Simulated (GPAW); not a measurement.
NbAs2, 6 atoms in the cell. Symmetry: C2/m, No. 12, monoclinic system. The conventional cell has a = 9.368 Å, b = 3.396 Å, c = 7.799 Å, α = 90.00°, β = 119.42°, γ = 90.00°. Nb (site symmetry m) has 8 As at 2.66 to 2.74 Å and 1 Nb at 3.04 Å as nearest neighbours. As (site symmetry m) is surrounded by 1 As at 2.44 Å and 3 Nb at 2.66 to 2.67 Å. Around As (site symmetry m) lie 5 Nb at 2.70 to 2.74 Å and 3 As at 2.98 to 3.07 Å. 

- Program: GPAW 26.7.0
- Task: band structure
- Functional: LDA
- Potentials or basis: the program's PAW data sets (release 1.2.1) made for this functional
- Cutoff: 600 eV
- Basis: pw
- k mesh: 6 × 6 × 3
- Occupations: fermi-dirac, width 0.05 eV
- Spin: no spin polarisation
- Maxiter: 150
- Band path: XGY,LGZ,NGM,RG
- Band points: 100

Potentials or basis: the program's PAW data sets (release 1.2.1) made for this functional, pw.

Run with:

```sh
$ OMP_NUM_THREADS=1 python run.py
```

Hardware: 1 thread of Arm Neoverse V2, on a shared host.

Estimate the wall time of this run.

Wall time 6.3 min on 1 thread of Arm Neoverse V2, on a shared host, peak memory 0.83 GiB. Counts: scf iterations 16, plane waves 3626, bands 42, k points 34.
